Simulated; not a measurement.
BaGaGeH:

```
Ba Ge Ga H
1.0
     4.33440    0.00000    0.00000
    -2.16720    3.75370    0.00000
     0.00000    0.00000    5.18950
Ba Ge Ga H
1 1 1 1
Cartesian
  0.0000 0.0000 0.0000
  0.0000 2.5025 2.3026
  2.1672 1.2512 2.8189
  2.1672 1.2512 4.5304
```

Base run:

```yaml
Program: an electronic-structure code
Functional: HSE06 form with a typed share of exact exchange
Potentials_or_basis: built-in PAW
Cutoff: "420 eV (not typed: the program's choice for these potentials)"
k_mesh: 4 × 4 × 3
Occupations: fermi-dirac, width 0.05 eV
Spin: no spin polarisation
```

Its results: band gap on the k mesh 0.82 eV, indirect (least direct gap 0.94 eV); pressure 0.9 GPa; largest force 0.113 eV/Å.

Question: After a change of settings the same cell gave: band gap on the k mesh 1.24 eV, indirect (least direct gap 1.41 eV); pressure 0.2 GPa; largest force 0.084 eV/Å. Which change was it?
A. screening (1/å) from 0.6 to 0.15
B. screening (1/å) from 0.6 to 0.4
C. screening (1/å) from 0.6 to 0.3

Answer: A.

Caveats: odd divisions of the mesh miss points on the zone boundary, where band edges often lie, so the gap on the mesh can be too wide; spin-orbit coupling is left out, which moves the levels of the heavy elements; the PAW data sets come from PBE, with cores solved anew for the run's functional, which leaves a small shift of forces and pressure; the thresholds are loose for stress.

Cost: 6 timed runs behind this (inputs of 4 atoms) took 21 to 48 s of wall time each (median 22 s), on 2 threads of Intel Xeon Platinum 8259CL (Skylake/Cascade Lake) or Intel Xeon Platinum 8559C (Emerald Rapids). Launch command: `dft run input.yaml --threads 2 --pin off --max-ram 5632MiB --backend cpu --events-out ev --progress --plain --runs-dir out`. The hosts were shared, and the program was a development build.
